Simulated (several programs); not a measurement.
# Many methods on one cell: TiS2 (P-3m1)

Measured values to be reproduced:
- volume: 19.12 Å³ an atom (from the lattice constants; a, hexagonal cell; a printed reference work on crystal structures and lattice constants of layered hexagonal compounds)

TiS2 (started from an entry of an open crystallographic database), relaxed with r2SCAN+rVV10 in the unnamed code, was computed with several methods. Space group P-3m1 (No. 164), trigonal; conventional cell a = 3.411 Å, c = 5.742 Å, 19.28 Å³ an atom. Ti has 6 S at 2.42 Å; S has 3 Ti at 2.42 Å. (Simulation; spin polarisation is off.)

```
Ti S
1.0
     2.94808   -1.70542    0.18486
     2.94808    1.70542    0.18486
    -0.35901    0.00000    5.73034
Ti S
1 2
Cartesian
  0.0000 0.0000 0.0000
  3.8428 0.0000 1.6491
  1.6943 0.0000 4.4509
```

Gaps and times are for a single point on this cell; volume and bulk modulus come from each method's own relaxation or energy curve at fixed shape, which is too stiff where a cell has free coordinates or axes. Times are rough, from shared hosts (Arm Neoverse V1), and each method has its own mesh and cell size. A double dagger marks a value from a curve with shape and coordinates held. PM7 (MOPAC), GFN1-xTB (tblite), GFN2-xTB (tblite) treat a cluster of cells at its zone centre, which samples few k points: where these miss a band edge, the gap comes out too large for that reason alone. Gaps from k meshes are read at a limited set of points (mesh, symmetry points, PBE's band edges), so each method's own least gap may be somewhat smaller. xTB and the PM methods were fitted mostly to molecules, and can miss a solid's gap by electronvolts. Minimal bases can be far off for gaps. Times of the plane-wave ladder aren't listed, since it ran on unlike processors and cards. Curves at held shape can't give the bulk modulus of a layered or molecular crystal, so none is listed. d marks a direct gap, i an indirect one (no mark: not told apart), a dash a value that wasn't computed or didn't pass its checks.

```json
{"method": "PBE-D3(BJ)", "kind": "semilocal", "gap (eV)": "–", "own volume (Å³/atom)": "17.98", "bulk modulus (GPa)": "–", "atoms computed": "3", "processor time": "–"}
{"method": "r2SCAN+rVV10", "kind": "semilocal", "gap (eV)": "–", "own volume (Å³/atom)": "19.28", "bulk modulus (GPa)": "–", "atoms computed": "3", "processor time": "–"}
{"method": "PBE-D4", "kind": "semilocal", "gap (eV)": "–", "own volume (Å³/atom)": "18.51", "bulk modulus (GPa)": "–", "atoms computed": "3", "processor time": "–"}
{"method": "light PBE (260 eV and a coarse mesh)", "kind": "light plane-wave", "gap (eV)": "overlap 0.07", "own volume (Å³/atom)": "–", "bulk modulus (GPa)": "–", "atoms computed": "3", "processor time": "1.4 s"}
{"method": "GFN1-xTB (tblite)", "kind": "tight binding", "gap (eV)": "0.24", "own volume (Å³/atom)": "18.78‡", "bulk modulus (GPa)": "–", "atoms computed": "cluster", "processor time": "–"}
{"method": "GFN2-xTB (tblite)", "kind": "tight binding", "gap (eV)": "0.37", "own volume (Å³/atom)": "20.99‡", "bulk modulus (GPa)": "–", "atoms computed": "cluster", "processor time": "–"}
{"method": "PBE/SZV (CP2K)", "kind": "small basis", "gap (eV)": "0.01", "own volume (Å³/atom)": "18.29‡", "bulk modulus (GPa)": "–", "atoms computed": "3", "processor time": "–"}
{"method": "PBE", "kind": "semilocal", "gap (eV)": "overlap 0.08", "own volume (Å³/atom)": "–", "bulk modulus (GPa)": "–", "atoms computed": "3", "processor time": "–"}
{"method": "LDA", "kind": "semilocal", "gap (eV)": "overlap 0.18", "own volume (Å³/atom)": "–", "bulk modulus (GPa)": "–", "atoms computed": "3", "processor time": "–"}
{"method": "PBE/DZVP (CP2K)", "kind": "small basis", "gap (eV)": "overlap 0.10", "own volume (Å³/atom)": "19.50‡", "bulk modulus (GPa)": "–", "atoms computed": "3", "processor time": "–"}
{"method": "r2SCAN", "kind": "semilocal", "gap (eV)": "0.14 i", "own volume (Å³/atom)": "–", "bulk modulus (GPa)": "–", "atoms computed": "3", "processor time": "–"}
{"method": "PBE/single zeta (GPAW)", "kind": "small basis", "gap (eV)": "0.14 i", "own volume (Å³/atom)": "–", "bulk modulus (GPa)": "–", "atoms computed": "3", "processor time": "–"}
{"method": "PM7 (MOPAC)", "kind": "semi-empirical", "gap (eV)": "4.12", "own volume (Å³/atom)": "–", "bulk modulus (GPa)": "–", "atoms computed": "cluster", "processor time": "–"}
{"method": "HSE06", "kind": "hybrid", "gap (eV)": "0.61 i", "own volume (Å³/atom)": "–", "bulk modulus (GPa)": "–", "atoms computed": "3", "processor time": "–"}
{"method": "PBE0", "kind": "hybrid", "gap (eV)": "1.26 i", "own volume (Å³/atom)": "–", "bulk modulus (GPa)": "–", "atoms computed": "3", "processor time": "–"}
```

Against HSE06 (0.61 eV) and with closed or daggered gaps left aside, the nearest gap at the points sampled is that of GFN2-xTB (tblite) (-0.24 eV) and the farthest that of PM7 (MOPAC) (+3.51 eV). HSE06 is only a yardstick of convenience, and nearness to it can be luck.

With PBE the bands overlap or touch, or nearly. Semilocal functionals can close a real gap, so this doesn't show a metal; small gaps of other methods may in turn close between the points read or with spin-orbit coupling, and the solid may be a semimetal.

Comparison with experiment:
- Volume, measured 19.12 Å³ an atom: PBE-D3(BJ) -5.9 %, r2SCAN+rVV10 +0.9 %, PBE-D4 -3.2 %.
The calculations are for a static lattice; samples hold vibrations, temperature and, in optical gaps, excitons. A measured value is shown where most reports agree with it, and only for the quantities listed.
